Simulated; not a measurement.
**MgS (Niningerite): band structure with r2SCAN**

The system is MgS (Niningerite).

```
S Mg
1.0
     0.00000    2.60165    2.60165
     2.60165    0.00000    2.60165
     2.60165    2.60165    0.00000
S Mg
1 1
Direct
  0.50000 0.50000 0.50000
  0.00000 0.00000 0.00000
```

| Property | Result |
| --- | --- |
| Program | unnamed code |
| Task | band structure |
| Functional | r2SCAN |
| Potentials or basis | all-electron LAPW, scalar-relativistic |
| Cutoff | 184 eV (chosen from the basis error) |
| Basis error allowed | 0.001 eV/atom |
| k mesh | 9 × 9 × 9 |
| Occupations | fermi-dirac, width 0.05 eV |
| Spin | no spin polarisation |

| Item | Value |
| --- | --- |
| Pressure | 0.0 GPa |
| Band gap on the k mesh | 3.59 eV, indirect (least direct gap 4.64 eV) |
| Band gap along the path | 3.46 eV, indirect (least direct gap 4.64 eV) |

Levels at the corners of the path, in eV from the valence-band top:
```
point  band 9  band 10  band 11  band 12  band 13  band 14  band 15  band 16
    Γ  -13.18     0.00     0.00     0.00     4.64     8.49     8.49     8.49
    X  -11.47    -4.27    -1.73    -1.73     3.46     4.91    13.16    13.33
    W  -11.42    -3.28    -3.28    -2.34     5.92     8.60     8.60     8.81
    K  -11.47    -3.75    -3.20    -1.40     4.56     7.32    10.40    10.91
    Γ  -13.18     0.00     0.00     0.00     4.64     8.49     8.49     8.49
    L  -11.85    -4.87    -0.62    -0.62     5.22     7.50     7.50    11.30
    U  -11.47    -3.75    -3.20    -1.40     4.56     7.32    10.40    10.91
    W  -11.42    -3.28    -3.28    -2.34     5.92     8.60     8.60     8.81
```

Wall time 8.3 s on 1 thread of Arm Neoverse V1, on a shared host, peak memory 0.27 GiB.

Caveat: the mesh misses the band edges, which the band path finds closer together. r2SCAN opens gaps a little over a GGA but as a rule still falls short of measured ones.
